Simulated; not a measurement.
## MoN2: convergence with k mesh

The system is MoN2.

```
Mo N
1.0
     5.36471   -1.86900    0.00000
     5.36471    1.86900    0.00000
    -1.58576    0.00000    3.87321
Mo N
2 4
Direct
  0.61752 0.61980 0.31318
  0.37475 0.39020 0.69008
  0.57382 0.59311 0.84434
  0.41434 0.41894 0.16859
  0.82709 0.83466 0.55104
  0.16166 0.17737 0.46074
```

The cell comes from a database or a generator and needn't be the stable form of this composition.

The cell isn't the ideal one: atoms moved at random, drawn with an rms of 0.05 Å.

```yaml
Program: an electronic-structure code
Task: convergence study
Functional: LDA
Potentials_or_basis: JTH PAW
Cutoff: "1800 eV (not typed: the program's choice for these potentials)"
k_mesh: 2 × 2 × 2
Occupations: methfessel-paxton, width 0.1 eV
Spin: no spin polarisation
```

These are the settings of the first run; the series varies k mesh, with any setting tied to it.

Hardware: 2 threads of Arm Neoverse V1, on a shared host.

Q: The values tried are 2 × 2 × 2, 3 × 3 × 3, 4 × 4 × 3, 4 × 4 × 4, 6 × 6 × 5, 7 × 7 × 6, 9 × 9 × 8, 10 × 10 × 10, loosest first. From which on does the energy stay within 1 meV/atom of the tightest run that finished?

A: From 6 × 6 × 5 on.

| k mesh | energy less the tightest run, at zero smearing (meV/atom) | pressure (GPa) | largest force (eV/Å) | SCF cycles | CPU time (s) | peak memory (GiB) |
| --- | --- | --- | --- | --- | --- | --- |
| 2 × 2 × 2 | -39.76 | -16.75 | 1.397 | 13 | 9.8 | 0.67 |
| 3 × 3 × 3 | 22.12 | -15.15 | 1.363 | 13 | 28 | 0.7 |
| 4 × 4 × 3 | 11.22 | -15.49 | 1.425 | 11 | 52 | 0.83 |
| 4 × 4 × 4 | 5.98 | -15.49 | 1.437 | 12 | 71 | 0.93 |
| 6 × 6 × 5 | 0.88 | -15.53 | 1.416 | 13 | 190 | 1.6 |
| 7 × 7 × 6 | -0.16 | -15.56 | 1.415 | 13 | 310 | 2.2 |
| 9 × 9 × 8 | 0.00 | -15.58 | 1.418 | 13 | 700 | 4.2 |
| 10 × 10 × 10 | timed out after 480 s | - | - | - | - | - |

Against the tightest run, the pressure stays within 0.1 GPa from 4 × 4 × 3 on; the largest force stays within 0.005 eV/Å from 6 × 6 × 5 on. Meshes of other sizes hit other points, so gaps and Fermi surfaces needn't settle smoothly. The tightest run that finished is the yardstick and may itself not be fully converged.
